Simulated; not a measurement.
The system is TaF3.

```
CELL_PARAMETERS angstrom
3.90120 0.00000 0.00000
0.00000 3.90120 0.00000
0.00000 0.00000 3.90120
ATOMIC_POSITIONS crystal
Ta 0.00000 0.00000 0.00000
F 0.00000 0.00000 0.50000
F 0.00000 0.50000 0.00000
F 0.50000 0.00000 0.00000
```

```yaml
Program: an electronic-structure code
Task: relaxation of cell and atoms
Functional: PBEsol
Potentials_or_basis: built-in PAW
Cutoff: "420 eV (not typed: the program's choice for these potentials)"
k_mesh: 7 × 7 × 7
Occupations: fermi-dirac, width 0.05 eV
Spin: no spin polarisation
```

At the start: volume 14.84 Å³/atom.

Q: How do energy, volume and symmetry change on relaxing?

A: It ends after 8 steps and the volume is 16.94 Å³/atom (+14.1 %); space group Pm-3m (No. 221, to 0.05 Å).

Step by step:
```tsv
step	energy change (eV)	largest force (eV/Å)	volume (Å³)
1	0.0000	0.0000	59.37
2	-0.4122	0.0000	66.08
3	-0.4140	0.0000	66.78
4	-0.4137	0.0000	66.88
5	-0.4746	0.0000	66.88
6	-0.4760	0.0000	67.63
7	-0.4756	0.0000	67.76
8	-0.4791	0.0000	67.76
```

Final structure:
```
Ta F
1.0
     4.07678    0.00000    0.00000
     0.00000    4.07678    0.00000
     0.00000    0.00000    4.07678
Ta F
1 3
Direct
  0.00000 0.00000 0.00000
  0.00000 0.00000 0.50000
  0.00000 0.50000 0.00000
  0.50000 0.00000 0.00000
```

Caveat: the plane-wave basis is chosen anew once the cell has moved, so the energies of steps on either side of that aren't comparable; the pressure holds a Pulay correction of +0.6 GPa for the finite cutoff; the PAW data sets come from PBE, with cores solved anew for the run's functional, which leaves a small shift of forces and pressure.

Cost: the PBEsol cell relaxation behind this (4 atoms in its input) took 10 s on 2 threads of Arm Neoverse V1, with a peak memory of 0.33 GiB. The command was `dft run input.yaml --threads 2 --pin off --max-ram 5632MiB --backend cpu --events-out ev --progress --plain --runs-dir out`. The host was shared with other jobs. The program was a development build.
